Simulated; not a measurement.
NiTe2 (Melonite):

```
Te Ni
1.0
     3.86100    0.00000    0.00000
    -1.93050    3.34372    0.00000
     0.00000    0.00000    5.29700
Te Ni
2 1
Direct
  0.66667 0.33333 0.75000
  0.33333 0.66667 0.25000
  0.00000 0.00000 0.00000
```

Base run:

```yaml
Program: an electronic-structure code
Functional: PBEsol
Potentials_or_basis: all-electron LAPW, scalar-relativistic
Cutoff: 270 eV (chosen from the basis error)
Basis_error_allowed: 0.002 eV/atom
k_mesh: 8 × 8 × 5
Occupations: fermi-dirac, width 0.05 eV
Spin: collinear spin, ferromagnetic start
Starting_moments: "[0.0, 0.0, 1.0] μB"
```

Its results: pressure -3.1 GPa; net moment 0.00 μB per cell; largest force 0.223 eV/Å.

Task: The run is repeated on the same cell with these changes: functional from PBEsol to LDA. What comes out?

Result: Pressure -5.3 GPa; net moment 0.00 μB per cell; largest force 0.374 eV/Å.

LDA binds more tightly than PBEsol, so the same cell stands under less pressure.

Caveats: the starting moments weren't kept.

Wall time of the runs with 3 atoms in the input: LDA band structure, 21 s; PBEsol band structure, 21 s. They ran on 4 threads of Arm Neoverse V2. This isn't a like-for-like benchmark. The hosts were shared, so the times are rough. The program was a development build.
